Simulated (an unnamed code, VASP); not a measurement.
## One calculation of MgSi, two programs

Contents of INCAR:

```
SYSTEM = MgSi
ALGO = Normal ; EDIFF = 1E-7
ENCUT = 520 ; GGA = PS
ISIF = 2 ; ISMEAR = -1
LASPH = .True. ; LCHARG = .False.
LREAL = .False. ; LWAVE = .False.
NBANDS = 14 ; NELM = 60
PREC = Accurate ; SIGMA = 0.05
```

File KPOINTS:

```
k-points
0
Gamma
  9 9 6
  0 0 0
```

File POSCAR:

```
MgSi
1.0
    5.2583597229     -1.4627695704      0.0000000000
    5.2583597229      1.4627695704      0.0000000000
   -1.6303684105      0.0000000000      4.4200715497
Si Mg
2 2
Direct
    0.3475170000      0.3475170000      0.1583690000
    0.6524830000      0.6524830000      0.8416310000
    0.1057930000      0.1057930000      0.3140480000
    0.8942070000      0.8942070000      0.6859520000
```

The input input.yaml:

```yaml
crystal:
  lattice:
    - [5.2583597229, -1.4627695704, 0.0]
    - [5.2583597229, 1.4627695704, 0.0]
    - [-1.6303684105, 0.0, 4.4200715497]
  atoms:
    - { symbol: Si, position: [0.347517, 0.347517, 0.158369] }
    - { symbol: Si, position: [0.652483, 0.652483, 0.841631] }
    - { symbol: Mg, position: [0.105793, 0.105793, 0.314048] }
    - { symbol: Mg, position: [0.894207, 0.894207, 0.685952] }
hamiltonian:
  xc: pbesol
  pseudopotentials: { kind: paw }
kpoints:
  mp_grid: { grid: [9, 9, 6] }
scf:
  occupations: { method: fermi_dirac, width: 0.05 }
output:
  forces: true
  stress: true
  eigenvalues: true
  write_density: true
  write_potential: true
  elf: true
  volumetric_format: npy
```

Change from the starting cell: volume scaled by 0.96.

Alike in both runs: task single point; functional PBEsol; k mesh 9 × 9 × 6; occupations fermi-dirac, width 0.05 eV; no spin polarisation.

|  | VASP | unnamed code |
| --- | --- | --- |
| version | VASP 6.6.1 | unnamed code |
| potentials or method | VASP PAW PBE potentials, release 64 (Si, Mg) | unnamed-code PAW |
| plane-wave cutoff (eV) | 520 | 420 |
| valence electrons in the cell | 12 | 28 |

```csv
,VASP,unnamed code,unnamed code less VASP
gap on the k mesh at the Fermi level (eV),none,none,-
pressure (GPa),1.9,1.9,+0.02
largest component of the traceless stress (GPa),3.46,3.42,-0.040
rms of the force components (eV/Å),0.035,0.037,+0.0021
```

Atom by atom the forces differ by 0.002 eV/Å (rms over components). A gap of «none» marks a metal or a gap that the smearing closes. The two sets of potentials don't hold the same shells in valence.

Caveats: the PAW data sets were made with another functional, which shifts forces and pressure a little (VASP); the PAW data sets come from PBE, with cores solved anew for the run's functional, which leaves a small shift of forces and pressure (unnamed code).

Run times:

- unnamed code: 6.6 s of wall time on 1 thread of an Intel Xeon at 2.3 GHz, started by `dft run input.yaml --threads 1 --pin off --max-ram 3584MiB --backend cpu --events-out ev --progress --plain --runs-dir out`.

Each run was timed once on a shared host, so it is rough. A run may also have computed things that aren't shown. The unnamed code was a development build. These times show the scale of the cost.
